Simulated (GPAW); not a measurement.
# ZnS (Wurtzite-4H) (P6_3mc) in GPAW: settings compared, part 2 of 2

GPAW 26.7.0. Earlier steps stand in the parts before.

## (3) Band structure, LDA

run.py

```python
from ase import Atoms
from ase.dft.bandgap import bandgap
from ase.io import write
from ase.units import GPa
from gpaw import GPAW, PW

atoms = Atoms(['Zn', 'Zn', 'Zn', 'Zn', 'S', 'S', 'S', 'S'],
              cell=[[3.8227, 0.0, 0.0],
                    [-1.91135, 3.310555311, 0.0],
                    [0.0, 0.0, 12.52]],
              scaled_positions=[[0.6666666667, 0.3333333333, 0.75],
                                [0.3333333333, 0.6666666667, 0.25],
                                [0.0, 0.0, 0.5],
                                [0.0, 0.0, 0.0],
                                [0.6666666667, 0.3333333333, 0.9375],
                                [0.3333333333, 0.6666666667, 0.4375],
                                [0.0, 0.0, 0.6875],
                                [0.0, 0.0, 0.1875]],
              pbc=True)

calc = GPAW(mode=PW(600),
            xc='LDA',
            kpts={'size': (5, 5, 2), 'gamma': True},
            occupations={'name': 'fermi-dirac', 'width': 0.05},
            nbands=57,
            convergence={'density': 1e-05, 'energy': 1e-05},
            maxiter=150,
            txt='gpaw.txt')
atoms.calc = calc
energy = atoms.get_potential_energy()
forces = atoms.get_forces()
stress = atoms.get_stress()
calc.write('gs.gpw')
write('result.traj', atoms)
print(f'Energy: {energy:.6f} eV')
print('Forces (eV/A):')
print(forces.round(4))
print('Stress (GPa):', (stress / GPa).round(3))
print('Fermi level:', round(calc.get_fermi_level(), 4), 'eV')
print(f'Gap: {bandgap(calc)[0]:.4f} eV, direct: {bandgap(calc, direct=True)[0]:.4f} eV')

path = atoms.cell.bandpath('GMKGALHA,LM,KH', npoints=60, eps=1e-4)
bs_calc = calc.fixed_density(kpts=path, symmetry='off', nbands=87,
                             convergence={'bands': 'CBM+6.0', 'eigenstates': 1e-6}, txt='bands.txt')
bs = bs_calc.band_structure()
bs.write('bs.json')
print(f'Gap on the path: {bandgap(bs_calc)[0]:.4f} eV')
```

Potentials or basis: the program's PAW data sets (release 1.2.1) made for this functional, pw.

Command:

```bash
> OMP_NUM_THREADS=1 python run.py
```

gpaw.txt:

```text
__  _  _
 | _ |_)|_||  |
 |__||  | ||/\| - 26.7.0

Input parameters:
  mode=PW(ecut=600.0),
  convergence={'density': 1e-05, 'energy': 1e-05},
  kpts=MonkhorstPack(size=(5, 5, 2), gamma=True),
  maxiter=150,
  nbands=57,
  occupations=Occupations(name='fermi-dirac', width=0.05),
  xc=XC(name='LDA')

Diagonalizing LCAO Hamiltonian
Converting LCAO to pw mode

             S

             Zn

       S
[... 6 lines left out ...]
       S

       Zn

Atoms  # Å, Bohr magnetons
|   | symbol |         x |        y |         z |    initial magnetic moments |
|---|--------|-----------|----------|-----------|-----------------------------|
| 0 |     Zn |  1.911350 | 1.103518 |  9.390000 | ( 0.0000,  0.0000,  0.0000) |
| 1 |     Zn | -0.000000 | 2.207037 |  3.130000 | ( 0.0000,  0.0000,  0.0000) |
| 2 |     Zn |  0.000000 | 0.000000 |  6.260000 | ( 0.0000,  0.0000,  0.0000) |
| 3 |     Zn |  0.000000 | 0.000000 |  0.000000 | ( 0.0000,  0.0000,  0.0000) |
| 4 |      S |  1.911350 | 1.103518 | 11.737500 | ( 0.0000,  0.0000,  0.0000) |
| 5 |      S | -0.000000 | 2.207037 |  5.477500 | ( 0.0000,  0.0000,  0.0000) |
| 6 |      S |  0.000000 | 0.000000 |  8.607500 | ( 0.0000,  0.0000,  0.0000) |
| 7 |      S |  0.000000 | 0.000000 |  2.347500 | ( 0.0000,  0.0000,  0.0000) |

Unit cell  # Å
| periodic |         x |        y |         z |   lengths |     angles |
|----------|-----------|----------|-----------|-----------|------------|
|      yes |  3.822700 | 0.000000 |  0.000000 |  3.822700 |  90.000000 |
|      yes | -1.911350 | 3.310555 |  0.000000 |  3.822700 |  90.000000 |
|      yes |  0.000000 | 0.000000 | 12.520000 | 12.520000 | 120.000000 |

Number of symmetries: 6
Symmetry operations  # r_c * U_cc + t_c -> r_c
|   | kind |            matrix            |
[... 144 lines left out ...]
|iter:   5| |  -33.045721 | -2.57 | -2.08 |
|iter:   6| |  -33.046990 | -3.18 | -2.39 |
|iter:   7| |  -33.045572 | -3.86 | -2.93 |
|iter:   8| |  -33.045588 | -4.87 | -3.47 |
|iter:   9| |  -33.045587c| -5.70 | -3.77 |
|iter:  10| |  -33.045588c| -6.47 | -4.29 |
|iter:  11| |  -33.045588c| -7.42c| -5.14c|

Converged in 11 steps
Energy contributions relative to reference atoms: (reference = -238449.942589)

Energy contributions:
  Kinetic:          29.704135
  Coulomb:         -25.186619
  Zero:              0.144949
  External:          0.000000
  Xc:              -37.708053
  Entropy:          -0.000000
  Spinorbit:         0.000000
  ----------------------------
  Free energy:     -33.045588
  Extrapolated:    -33.045588

dipole moment: (-19.498492, -33.772358, -16.727977)  # |e|*Ang

Fermi level: 4.404
Eigenvalues  # (at kpt = [0.000, 0.000, 0.000])
| band index |      eig [eV] | occ [0-2] |
|------------|---------------|-----------|
|          0 |        -9.671 |     2.000 |
|        ... |               |           |
|         28 |         2.563 |     2.000 |
|         29 |         2.965 |     2.000 |
|         30 |         2.965 |     2.000 |
|         31 |         2.983 |     2.000 |
|         32 |         2.983 |     2.000 |
|         33 |         3.401 |     2.000 |
[... 8 lines left out ...]
|         42 |         9.727 |     0.000 |
|         43 |         9.925 |     0.000 |
|        ... |               |           |
|         56 |        14.813 |     0.000 |

Gap: 1.872 eV
Transition (v -> c):
  (s=0, k=0, n=35, [0.00, 0.00, 0.00]) -> (s=0, k=0, n=36, [0.00, 0.00, 0.00])
No difference between direct/indirect transitions

Forces  # eV/Ang
|        x |        y |        z |
|----------|----------|----------|
|  0.00000 |  0.00000 |  0.00507 |  # Zn   0
| -0.00000 |  0.00000 |  0.00488 |  # Zn   1
|  0.00000 |  0.00000 |  0.02227 |  # Zn   2
| -0.00000 |  0.00000 |  0.02195 |  # Zn   3
|  0.00000 |  0.00000 |  0.01405 |  # S    4
| -0.00000 |  0.00000 |  0.01507 |  # S    5
|  0.00000 | -0.00000 | -0.04173 |  # S    6
|  0.00000 | -0.00000 | -0.04124 |  # S    7

Stress tensor  # eV/Ang^3
|        x |         y |         z |
|----------|-----------|-----------|
| 0.031346 |  0.000000 |  0.000000 |
| 0.000000 |  0.031346 | -0.000000 |
| 0.000000 | -0.000000 |  0.032907 |

# Writing to gs.gpw (mode='')
```

bands.txt:

```text
Diagonalizing LCAO Hamiltonian
Converting LCAO to pw mode
convergence criteria:
- Maximum integral of absolute [eigenst]ate change: 1e-06 eV^2 / valence electron
maximum number of iterations: 150

SCF iterations
|iter     | |      energy | eigst |  dens |
|---------|-|-------------|-------|-------|
|iter:   1| |             | +1.35 |       |
[... 69 lines left out ...]
         [0.02564103, 0.02564103, 0.5       ],
         [0.        , 0.        , 0.5       ],
         [0.5       , 0.        , 0.5       ],
         [0.5       , 0.        , 0.25      ],
         [0.5       , 0.        , 0.        ],
         [0.33333333, 0.33333333, 0.        ],
         [0.33333333, 0.33333333, 0.25      ],
         [0.33333333, 0.33333333, 0.5       ]])),
  maxiter=150,
  nbands=87,
  occupations=Occupations(name='fermi-dirac', width=0.05),
  symmetry=Symmetry(point_group=False, time_reversal=False),
  xc=XC(name='LDA')
```

It took 8.9 min on 1 thread of Arm Neoverse V2, shared host; peak memory 0.87 GiB.

What came out:

| Property | Result |
| --- | --- |
| Free energy | -33.0456 eV |
| Pressure | -5.1 GPa |
| Largest force | 0.042 eV/Å |
| Band gap on the k mesh | 1.87 eV, direct |
| Band gap along the path | 1.87 eV, direct |

Forces on the atoms (eV/Å):
```
Zn   0.000  0.000  0.005
Zn   0.000  0.000  0.005
Zn   0.000  0.000  0.022
Zn   0.000  0.000  0.022
S    0.000  0.000  0.014
S    0.000  0.000  0.015
S    0.000  0.000 -0.042
S    0.000  0.000 -0.041
```

Levels at the corners of the path, in eV from the valence-band top:
```csv
point,band 34,band 35,band 36,band 37,band 38,band 39
Γ,-0.04,0.00,0.00,1.87,2.97,3.17
M,-1.59,-1.12,-0.88,3.09,3.14,3.56
K,-1.78,-1.78,-1.34,4.31,4.73,4.73
Γ,-0.04,0.00,0.00,1.87,2.97,3.17
A,-0.15,-0.15,-0.15,2.76,2.76,3.09
L,-1.53,-1.11,-1.11,3.48,3.48,3.82
H,-1.82,-1.63,-1.63,4.18,4.18,5.03
A,-0.15,-0.15,-0.15,2.76,2.76,3.09
L,-1.53,-1.11,-1.11,3.48,3.48,3.82
M,-1.59,-1.12,-0.88,3.09,3.14,3.56
K,-1.78,-1.78,-1.34,4.31,4.73,4.73
H,-1.82,-1.63,-1.63,4.18,4.18,5.03
```

## (4) Equation of state, LDA

run.py

```python
from ase import Atoms
from ase.eos import EquationOfState
from ase.io import Trajectory
from ase.units import GPa
from gpaw import GPAW, PW

atoms = Atoms(['Zn', 'Zn', 'Zn', 'Zn', 'S', 'S', 'S', 'S'],
              cell=[[3.8227, 0.0, 0.0],
                    [-1.91135, 3.310555311, 0.0],
                    [0.0, 0.0, 12.52]],
              scaled_positions=[[0.6666666667, 0.3333333333, 0.75],
                                [0.3333333333, 0.6666666667, 0.25],
                                [0.0, 0.0, 0.5],
                                [0.0, 0.0, 0.0],
                                [0.6666666667, 0.3333333333, 0.9375],
                                [0.3333333333, 0.6666666667, 0.4375],
                                [0.0, 0.0, 0.6875],
                                [0.0, 0.0, 0.1875]],
              pbc=True)

traj = Trajectory('eos.traj', 'w')
volumes, energies = [], []
for x in [0.94, 0.96, 0.98, 1.0, 1.02, 1.04, 1.06]:
    a = atoms.copy()
    a.set_cell(atoms.cell * x**(1 / 3), scale_atoms=True)
    calc = GPAW(mode=PW(600),
                xc='LDA',
                kpts={'size': (5, 5, 2), 'gamma': True},
                occupations={'name': 'fermi-dirac', 'width': 0.05},
                nbands=57,
                convergence={'density': 1e-05, 'energy': 1e-05},
                maxiter=150,
                txt=f'eos-{x:.2f}.txt')
    a.calc = calc
    energies.append(a.get_potential_energy(force_consistent=True))
    volumes.append(a.get_volume())
    p = -a.get_stress()[:3].mean() / GPa
    calc.write(f'eos-{x:.2f}.gpw')
    traj.write(a)
    print(f'{x:.2f} {volumes[-1]:10.4f} A^3 {energies[-1]:14.6f} eV {p:9.3f} GPa', flush=True)

v0, e0, B = EquationOfState(volumes, energies, eos='birchmurnaghan').fit()
print(f'V0 = {v0:.4f} A^3, E0 = {e0:.6f} eV, B0 = {B / GPa:.2f} GPa')
```

Command:

```bash
> OMP_NUM_THREADS=1 python run.py
```

It took 8.3 min on 1 thread of Arm Neoverse V2, shared host; peak memory 0.54 GiB.

Results (log left out):

```yaml
Equilibrium_volume: "18.51 Å³/atom (rough: see the caveat)"
Bulk_modulus_at_fixed_shape_and_positions: 87 GPa (rough)
```

Energy against volume, from the lowest point:
```tsv
volume (Å³/atom)	energy (meV/atom)
18.617	0.00
19.013	3.37
19.409	10.69
19.805	21.54
20.202	35.52
20.598	52.29
20.994	71.55
```

Caveat: the k mesh is coarse (spacing up to 0.38 Å⁻¹), so the values aren't converged; the minimum lies near or beyond the end of the volumes run; the cell was scaled at fixed shape and fractional positions, which overstates the stiffness of a crystal with free parameters, most of all of layers and chains.

## (5) Band structure, r2SCAN

run.py

```python
from ase import Atoms
from ase.dft.bandgap import bandgap
from ase.io import write
from ase.units import GPa
from gpaw import GPAW, PW

atoms = Atoms(['Zn', 'Zn', 'Zn', 'Zn', 'S', 'S', 'S', 'S'],
              cell=[[3.8227, 0.0, 0.0],
                    [-1.91135, 3.310555311, 0.0],
                    [0.0, 0.0, 12.52]],
              scaled_positions=[[0.6666666667, 0.3333333333, 0.75],
                                [0.3333333333, 0.6666666667, 0.25],
                                [0.0, 0.0, 0.5],
                                [0.0, 0.0, 0.0],
                                [0.6666666667, 0.3333333333, 0.9375],
                                [0.3333333333, 0.6666666667, 0.4375],
                                [0.0, 0.0, 0.6875],
                                [0.0, 0.0, 0.1875]],
              pbc=True)

calc = GPAW(mode=PW(600),
            xc='MGGA_X_R2SCAN+MGGA_C_R2SCAN',
            kpts={'size': (5, 5, 2), 'gamma': True},
            occupations={'name': 'fermi-dirac', 'width': 0.05},
            nbands=57,
            convergence={'density': 1e-05, 'energy': 1e-05},
            maxiter=150,
            txt='gpaw.txt')
atoms.calc = calc
energy = atoms.get_potential_energy()
forces = atoms.get_forces()
stress = atoms.get_stress()
calc.write('gs.gpw')
write('result.traj', atoms)
print(f'Energy: {energy:.6f} eV')
print('Forces (eV/A):')
print(forces.round(4))
print('Stress (GPa):', (stress / GPa).round(3))
print('Fermi level:', round(calc.get_fermi_level(), 4), 'eV')
print(f'Gap: {bandgap(calc)[0]:.4f} eV, direct: {bandgap(calc, direct=True)[0]:.4f} eV')

path = atoms.cell.bandpath('GMKGALHA,LM,KH', npoints=60, eps=1e-4)
bs_calc = calc.fixed_density(kpts=path, symmetry='off', nbands=87,
                             convergence={'bands': 'CBM+6.0', 'eigenstates': 1e-6}, txt='bands.txt')
bs = bs_calc.band_structure()
bs.write('bs.json')
print(f'Gap on the path: {bandgap(bs_calc)[0]:.4f} eV')
```

Potentials or basis: GPAW PAW data sets (gpaw-data 1.2.1), pw.

Command:

```bash
> OMP_NUM_THREADS=1 python run.py
```

Wall time 23 min (1 thread of Arm Neoverse V2, shared host); peak memory 0.97 GiB.

It converged, with:

```
Free energy             : -70.7142 eV
Pressure                : -1.3 GPa
Largest force           : 0.045 eV/Å
Band gap on the k mesh  : 2.69 eV, direct
Band gap along the path : 2.69 eV, direct
```

Forces on the atoms (eV/Å):
```
Zn   0.000  0.000  0.012
Zn   0.000  0.000  0.012
Zn   0.000  0.000  0.024
Zn   0.000  0.000  0.024
S    0.000  0.000  0.011
S    0.000  0.000  0.011
S    0.000  0.000 -0.045
S    0.000  0.000 -0.045
```

Stress tensor (GPa, compression positive):
```
-1.25  0.00  0.00
 0.00 -1.25  0.00
 0.00  0.00 -1.49
```

Levels at the corners of the path, in eV from the valence-band top:
```
point  band 34  band 35  band 36  band 37  band 38  band 39
    Γ    -0.04     0.00     0.00     2.69     3.69     3.91
    M    -1.61    -1.13    -0.90     3.74     3.74     4.17
    K    -1.80    -1.80    -1.37     4.98     5.30     5.30
    Γ    -0.04     0.00     0.00     2.69     3.69     3.91
    A    -0.15    -0.15    -0.15     3.51     3.51     3.82
    L    -1.53    -1.13    -1.13     4.08     4.08     4.47
    H    -1.84    -1.65    -1.65     4.75     4.75     5.70
    A    -0.15    -0.15    -0.15     3.51     3.51     3.82
    L    -1.53    -1.13    -1.13     4.08     4.08     4.47
    M    -1.61    -1.13    -0.90     3.74     3.74     4.17
    K    -1.80    -1.80    -1.37     4.98     5.30     5.30
    H    -1.84    -1.65    -1.65     4.75     4.75     5.70
```

Caveat: the PAW data sets were made with another functional, which shifts forces and pressure a little.

## (6) Overview

| task | level | potentials or basis | k mesh | band path | band points | mesh quality | gap on the mesh (eV) | pressure (GPa) | largest force (eV/Å) |
| --- | --- | --- | --- | --- | --- | --- | --- | --- | --- |
| single point | TB-mBJ | GPAW PAW data sets for LDA (gpaw-data 1.2.1), pw | 6 × 6 × 2 | - | - | not flagged | 3.69 | - | - |
| band structure | LDA | the program's PAW data sets (release 1.2.1) made for this functional, pw | 5 × 5 × 2 | GMKGALHA,LM,KH | 60 | not flagged | 1.87 | -5.1 | 0.04 |
| equation of state | LDA | the program's PAW data sets (release 1.2.1) made for this functional, pw | 5 × 5 × 2 | - | - | coarse | - | - | - |
| band structure | r2SCAN | GPAW PAW data sets (gpaw-data 1.2.1), pw | 5 × 5 × 2 | GMKGALHA,LM,KH | 60 | not flagged | 2.69 | -1.3 | 0.04 |

Alike in all rows: no spin polarisation; cell as given; cutoff (eV) 600; smearing fermi-dirac 0.05 eV.

Caveats: some runs use coarse meshes; the PAW data sets were made with another functional, which shifts forces and pressure a little (some runs); a model potential gives levels but no total energy (some runs); the minimum lies near or beyond the end of the volumes run (some runs); the cell was scaled at fixed shape and fractional positions, which overstates the stiffness of a crystal with free parameters, most of all of layers and chains (some runs).

Absolute energies hang on the potentials; compare differences alone.

## (7) How close it comes

Step 2. A measured gap of ZnS is 3.911 eV (direct; 4 K; a printed reference work, monograph); the calculated 3.69 eV misses it by -0.22 eV. The value is that of TB-mBJ, without temperature or zero-point motion.

Step 3. A measured gap of ZnS is 3.911 eV (direct; 4 K; a printed reference work, monograph); the calculated 1.87 eV misses it by -2.04 eV. So large a miss can be the level of theory's own, or it may mean another phase, state or a wrong row. The value is that of LDA, without temperature or zero-point motion. Semilocal functionals fall short of measured gaps as a rule.

Step 5. A measured gap of ZnS is 3.911 eV (direct; 4 K; a printed reference work, monograph); the calculated 2.69 eV misses it by -1.22 eV. The value is that of r2SCAN, without temperature or zero-point motion.
